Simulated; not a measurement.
Input for the program (plane-wave DFT, PAW):

```yaml
crystal:
  lattice:
    - [2.7099118354, -3.8939756266, 0.0]
    - [2.7099118354, 3.8939756266, 0.0]
    - [-2.3113031194, 0.0, 3.961974508]
  atoms:
    - { symbol: K, position: [0.0, 0.0, 0.5] }
basis:
  ecutwfc: 420
kpoints:
  mp_grid: { grid: [10, 10, 10] }
hamiltonian:
  xc: pbe
scf:
  occupations: { method: gaussian, width: 0.1 }
output:
  forces: true
  stress: true
  eigenvalues: true
```

Command:
```bash
dft run input.yaml --threads 1 --pin off --max-ram 1331MiB --backend cpu --events-out ev --progress --plain --runs-dir out
```

Theory: DFT PBE, scalar-relativistic, plane waves, PAW.

Part of what the program printed, abridged (iterations and final results):

```
SCF iter   1: F=—  HF=-1537.766691 eV  |F-HF|=—  |Δ(HF+E_count)|=         —  Δρ=3.68e-4  dr2=7.11e-5  ethr=1.77e-3  ⟨swp⟩=5.4  Hψ=18910  notcnv=0
SCF iter   2: F=—  HF=-1537.766523 eV  |F-HF|=—  |Δ(HF+E_count)|=   1.68e-4  Δρ=2.73e-4  dr2=6.82e-5  ethr=7.90e-7  ⟨swp⟩=2.0  Hψ=6085  notcnv=0
SCF iter   3: F=—  HF=-1537.766628 eV  |F-HF|=—  |Δ(HF+E_count)|=   1.05e-4  Δρ=1.02e-4  dr2=1.31e-5  ethr=7.58e-7  ⟨swp⟩=2.2  Hψ=3511  notcnv=0
SCF iter   4: F=—  HF=-1537.766655 eV  |F-HF|=—  |Δ(HF+E_count)|=   2.69e-5  Δρ=7.26e-5  dr2=3.93e-6  ethr=1.45e-7  ⟨swp⟩=2.0  Hψ=3485  notcnv=0
SCF iter   5: F=—  HF=-1537.766655 eV  |F-HF|=—  |Δ(HF+E_count)|=   1.09e-7  Δρ=2.40e-5  dr2=5.74e-7  ethr=4.37e-8  ⟨swp⟩=2.1  Hψ=3722  notcnv=0
SCF iter   6: F=-1537.766655 eV  HF=-1537.766655 eV  |F-HF|=5.91e-10  |Δ(HF+E_count)|=   4.56e-8  Δρ=2.50e-6  dr2=1.58e-8  ethr=1.11e-9  ⟨swp⟩=3.1  Hψ=10460  notcnv=0
SCF 1 converged in 6 iterations: F = -1537.766655 eV  dr2 = 1.58e-8
SCF converged after 6 iterations
Free energy (F): -1537.766655 eV
Harris-Foulkes:  -1537.766655 eV  (|F-HF|=5.91e-10)
Internal energy: -1537.761405 eV  (E = F + TS)
E sigma→0 (E₀):  -1537.764030 eV
Entropy (-TS):   -0.005250 eV (-5.250 meV/atom)
Fermi energy:    1.282331 eV
--- Per-component energies (eV) ---
  E_band       = -147.917005
  E_kinetic    = 251.937499
  E_local      = -783.580601  (includes V_loc(G=0)·N_el)
  E_nonlocal   = 12.865666
  E_hartree    = 281.269665
  E_xc         = -133.596067
  E_vxc        = -162.824461  (∫ρ·V_xc dr)
  E_paw        = -781.818174  (= ΣΔE_a)
  E_vpaw       = -28.856971  (= ΣTr[D̂ρ^β])
  E_aug_tail   = -0.000003  (compensation charges beyond the density's cutoff)
  E_ewald      = -384.839389
  E_smearing   = -0.005250  (= −TS)
--- Forces (eV/Å), atoms counted from 1 ---
  atom   1  K      0.00000000     0.00000000     0.00000000
--- Stress (GPa, compression-positive) ---
       -0.376369       0.000000      -0.184824
        0.000000      -0.297299       0.000000
       -0.184824       0.000000      -0.350721
  P = ⅓ Tr σ = -0.3415 GPa (-3.415 kbar)
--- Band table (eV; the first three rows and the last of 282) ---
  k-point 0: bands = ["-30.9493", "-14.4059", "-14.4058", "-14.4053", "-0.7067", "5.1808", "5.3186", "5.6139", "6.2324"]
  k-point 1: bands = ["-30.9491", "-14.4101", "-14.4066", "-14.4057", "-0.5983", "5.0303", "5.2175", "5.6514", "6.0643"]
  k-point 2: bands = ["-30.9485", "-14.4225", "-14.4088", "-14.4054", "-0.2788", "4.4110", "4.9814", "5.8507", "6.0213"]
  k-point 281: bands = ["-30.9450", "-14.4500", "-14.4394", "-14.4250", "2.9548", "3.0555", "4.3342", "4.3455", "4.6539"]
```

The calculation finished and met its thresholds.

Time and hardware: the PBE single point behind this took 19 s of wall time on one thread (processor not recorded). The program was a development build.
